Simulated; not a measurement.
SbPd:

```
CELL_PARAMETERS angstrom
4.07530 0.00000 0.00000
-2.03765 3.52931 0.00000
0.00000 0.00000 5.59100
ATOMIC_POSITIONS crystal
Sb 0.66667 0.33333 0.75000
Sb 0.33333 0.66667 0.25000
Pd 0.00000 0.00000 0.50000
Pd 0.00000 0.00000 0.00000
```

A run of the program on this cell left the log below. Logs are shortened: lines on timing, memory, paths and dates and some standing lists are left out, and cuts for length are marked.

```text
Warning: RAYON_NUM_THREADS=2 ignored (pool sized by the plan → 2); use --threads N
Engine: dft, aarch64-unknown-linux-gnu
Pseudopotentials: kind: paw
Pseudopotential: Sb, paw, valence charge 15, recommended cutoff 420 eV (normal), Sb.paw
Pseudopotential: Pd, paw, valence charge 18, recommended cutoff 420 eV (normal), Pd.paw
Functional definition: RPBE
  parameter kappa = 0.804
  parameter beta = 0.06672455060314922
  exchange = rpbe_x(kappa = kappa, mu = beta*pi^2/3)
  correlation = pbe_c(beta = beta)
Crystal: 4 atoms, lattice volume = 80.415 Å³
Basis set: ecut = 420 eV, 1579 PW (Γ), exchange–correlation on 60×60×80 points (8 copies of the dense FFT grid, shifted against one another)
Bands: 40, of which v1, the nominal top of the filled ones, is band 33 counted from 1 (32 counted from 0)
Symmetry: 24 space group operations
Space group: P63/mmc (ITA 194), of the structure as read, at distance tolerance 4.3e-5 Å
k-points: 30 of 320
Non-local potential: Sb, projectors of the file, l = 0: 2, l = 1: 2, l = 2: 2, l = 3: 2
Non-local potential: Pd, projectors of the file, l = 0: 2, l = 1: 2, l = 2: 2, l = 3: 1
PAW form: soft (Blöchl's): semilocal exchange-correlation on the pseudo side does not see the compensation charge
PAW frozen core: Sb, regenerated for the run's functional, and the local potential with it (the file was generated under x = pbe(κ = 0.804, μ = 0.2195149727645171), c = pbe(β = 0.06672455060314922))
[... 99 lines left out ...]
  E_paw        = -16687.189921  (= ΣΔE_a)
  E_vpaw       = -1651.439589  (= ΣTr[D̂ρ^β])
  E_aug_tail   = 0.000428  (compensation charges beyond the density's cutoff)
  E_ewald      = -7912.648574
  E_core_change = -0.237325  (= ΣΔE_core)
  E_smearing   = -0.018297  (= −TS)
  E_closure    = -0.000000  (closes the sum)
  Σ components = -26949.151903   (vs F -26949.151903, Δ=0.00e0)
--- Forces (eV/Å), atoms counted from 1 ---
  atom   1  Sb    -0.00000000     0.00000000     0.00000000
  atom   2  Sb    -0.00000000    -0.00000000     0.00000000
  atom   3  Pd     0.00000000     0.00000000     0.00000000
  atom   4  Pd     0.00000000     0.00000000    -0.00000000
  max |Σ_I F_I| component: 1.85e-17 eV/Å
--- Stress (GPa, compression-positive) ---
       -0.001517       0.000000       0.000000
        0.000000      -0.001517       0.000000
        0.000000       0.000000      -0.001994
  P = ⅓ Tr σ = -0.0017 GPa (-0.017 kbar)
--- Band table (eV; the first three rows and the last of 30) ---
  k-point 0: bands = ["-70.6534", "-70.6428", "-36.4536", "-36.4144", "-36.4144", "-36.4008", "-36.4008", "-36.3105", "-15.2938", "-15.2938", "-15.2826", "-15.2806", "-15.2702", "-15.2702", "-15.2698", "-15.2698", "-15.2672", "-15.2672", "2.4463", "5.4290", "8.3541", "9.2210", "9.2210", "9.7052", "10.4915", "10.4915", "10.9254", "10.9254", "11.8483", "11.8483", "13.8619", "14.5642", "14.5642", "16.4631", "16.8943", "16.8943", "17.1867", "18.8645", "19.9390", "19.9390"]
  k-point 1: bands = ["-70.6524", "-70.6438", "-36.4400", "-36.4131", "-36.4131", "-36.4021", "-36.4021", "-36.3242", "-15.2919", "-15.2919", "-15.2824", "-15.2808", "-15.2744", "-15.2744", "-15.2676", "-15.2676", "-15.2671", "-15.2671", "2.6182", "4.8601", "9.0464", "9.3484", "9.3484", "9.8702", "10.5824", "10.5824", "10.7240", "10.7240", "11.6118", "11.6118", "13.5250", "14.9640", "14.9640", "15.5015", "16.7893", "16.7893", "17.6241", "19.4966", "19.9540", "19.9540"]
  k-point 2: bands = ["-70.6498", "-70.6465", "-36.4097", "-36.4097", "-36.4055", "-36.4055", "-36.4044", "-36.3602", "-15.2870", "-15.2870", "-15.2818", "-15.2812", "-15.2806", "-15.2806", "-15.2668", "-15.2668", "-15.2667", "-15.2667", "3.1219", "3.9135", "9.7103", "9.7103", "10.0832", "10.2209", "10.2304", "10.2304", "10.8362", "10.8362", "11.2022", "11.2022", "13.1860", "13.9902", "15.7499", "15.7499", "16.4230", "16.4230", "18.6625", "19.7844", "20.1361", "20.1361"]
  k-point 29: bands = ["-70.6497", "-70.6464", "-36.4111", "-36.4106", "-36.4068", "-36.4064", "-36.4042", "-36.3600", "-15.2895", "-15.2887", "-15.2876", "-15.2784", "-15.2723", "-15.2721", "-15.2662", "-15.2657", "-15.2642", "-15.2630", "4.5861", "4.6258", "8.8980", "9.0743", "9.5831", "9.9860", "10.2218", "10.5612", "10.9339", "11.1260", "11.1833", "11.4056", "11.7631", "11.9153", "12.4087", "12.8711", "16.7455", "17.3068", "19.6069", "20.3566", "20.6461", "21.2375"]
--- Relaxed structure (5 steps of the walk, 5 accepted, 2 SCFs on fresh bases) ---
  F+E_penalty+E_count = -26949.15190255 eV   max|allowed force component| = 7.401e-17 eV/Å   (the final SCF, on the basis selected at the relaxed cell)
  cell:  # Å, volume = 86.7735 Å³
    - [4.182529447260004, -7.758462894259428e-33, 0.0]
    - [-2.091264723630002, 3.62217675340365, 0.0]
    - [0.0, 0.0, 5.727678884066566]
  atoms:
    - { symbol: Sb, position: [0.6666666666666667, 0.33333333333333326, 0.7499999999999999] }
    - { symbol: Sb, position: [0.33333333333333326, 0.6666666666666666, 0.24999999999999997] }
    - { symbol: Pd, position: [-1.795883215258771e-34, 1.453766573155347e-34, 0.49999999999999994] }
    - { symbol: Pd, position: [-6.837416467175591e-34, 1.453766573155347e-34, 1.8371715918557069e-34] }
```

Problem. Write the input and the command behind it.

Solution. Relaxation of cell and atoms with RPBE, no spin polarisation. The files as run (others can give the same):

input.yaml
```yaml
crystal:
  lattice:
    - [4.0753, 0.0, 0.0]
    - [-2.03765, 3.529313328, 0.0]
    - [0.0, 0.0, 5.591]
  atoms:
    - { symbol: Sb, position: [0.6666666667, 0.3333333333, 0.75] }
    - { symbol: Sb, position: [0.3333333333, 0.6666666667, 0.25] }
    - { symbol: Pd, position: [0.0, 0.0, 0.5] }
    - { symbol: Pd, position: [0.0, 0.0, 0.0] }
hamiltonian:
  xc: rpbe
  pseudopotentials: { kind: paw }
kpoints:
  mp_grid: { grid: [8, 8, 5] }
scf:
  occupations: { method: fermi_dirac, width: 0.05 }
output:
  forces: true
  stress: true
  eigenvalues: true
relax:
  f_tol: 0.01
  max_steps: 40
  cell: { stress_tol: 0.05 }
```

Potentials or basis: built-in PAW.
The run is started by
```bash
$ dft run input.yaml --threads 2 --pin off --max-ram 5632MiB --backend cpu --events-out ev --progress --plain --runs-dir out
```

Caveat: the plane-wave basis is chosen anew once the cell has moved, so the energies of steps on either side of that aren't comparable; the PAW data sets come from PBE, with cores solved anew for the run's functional, which leaves a small shift of forces and pressure.
